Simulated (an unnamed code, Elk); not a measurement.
# Density of states of NbRh

```cif
data_structure
_symmetry_space_group_name_H-M 'Pmma'
_symmetry_Int_Tables_number 51
_cell_length_a 4.5100
_cell_length_b 2.8130
_cell_length_c 4.8080
_cell_angle_alpha 90.000
_cell_angle_beta 90.000
_cell_angle_gamma 90.000
_cell_volume 61.00
loop_
_atom_site_label
_atom_site_type_symbol
_atom_site_symmetry_multiplicity
_atom_site_Wyckoff_symbol
_atom_site_fract_x
_atom_site_fract_y
_atom_site_fract_z
_atom_site_occupancy
Nb1 Nb 2 e 0.25000 0.00000 0.18200 1
Rh1 Rh 2 f 0.25000 0.50000 0.67200 1
```

The runs use the primitive cell with vectors (4.510, 0.000, 0.000), (0.000, 2.813, 0.000), (0.000, 0.000, 4.808) Å, to which the k mesh refers.

Symmetry: Pmma, No. 51, orthorhombic system. The conventional cell has a = 4.510 Å, b = 2.813 Å, c = 4.808 Å, α = 90.00°, β = 90.00°, γ = 90.00°. Around Nb (site symmetry mm2) lie 8 Rh at 2.74 to 2.83 Å and 4 Nb at 2.81 to 2.85 Å. Rh (site symmetry mm2) has 8 Nb at 2.74 to 2.83 Å and 4 Rh at 2.80 to 2.81 Å as nearest neighbours.

The geometry is COD entry 1522782, unchecked; take it as a test cell.

Method: DFT, PBE, all-electron APW+lo, Dirac cores, scalar-relativistic bands (Elk 11.2.3 with local patches).

Numerical set-up: a Γ-centred 7×10×6 k mesh, Fermi–Dirac smearing of 0.0816 eV, R·Kmax = 8 on the mean sphere radius, lmax = 10, no spin polarisation; the unnamed code's LAPW agrees with Elk's plain run of this crystal in finding no gap (where the two part, Elk's levels and gaps are left out).

States per eV and cell, averaged over 0.6 eV, from -5.5 to 3.5 eV, with energies (bin centres) from the Fermi level; empty bins are left out. The partial columns, the largest 3 alone, are parts inside the muffin-tin spheres by angular momentum, or the part between the spheres (interstitial), summed over atoms of an element.

| E (eV) | total | Rh d | Nb d | interstitial |
| --- | --- | --- | --- | --- |
| -5.3 | 1.99 | 0.57 | 0.25 | 0.76 |
| -4.8 | 6.10 | 2.60 | 0.86 | 1.93 |
| -4.2 | 5.78 | 2.89 | 0.78 | 1.60 |
| -3.6 | 5.71 | 3.23 | 0.70 | 1.39 |
| -3.0 | 5.32 | 3.12 | 0.65 | 1.20 |
| -2.4 | 5.21 | 3.27 | 0.66 | 0.99 |
| -1.9 | 6.02 | 3.69 | 0.81 | 1.12 |
| -1.3 | 4.25 | 2.17 | 0.88 | 0.86 |
| -0.7 | 4.28 | 1.51 | 1.43 | 0.96 |
| -0.1 | 4.37 | 1.08 | 1.81 | 1.06 |
| 0.5 | 3.36 | 0.88 | 1.44 | 0.75 |
| 1.0 | 2.73 | 0.89 | 1.16 | 0.50 |
| 1.6 | 2.98 | 0.98 | 1.34 | 0.48 |
| 2.2 | 3.31 | 0.83 | 1.75 | 0.53 |
| 2.8 | 3.52 | 0.71 | 2.07 | 0.54 |
| 3.3 | 4.08 | 0.77 | 2.60 | 0.53 |

Problem. Which of the resolved shells contributes most within 0.3 eV of the Fermi level?

Solution. Nb d, with 42 % of all states there; Rh d follows with 24 %.

Problem. Where is the centre of the filled Rh d states between -15 eV and the top of the filled states?

Solution. -2.83 eV from the Fermi level.

Wall time with 4 atoms in the input: unnamed code, 2.7 min, on one thread (processor not recorded). The unnamed code was a development build.
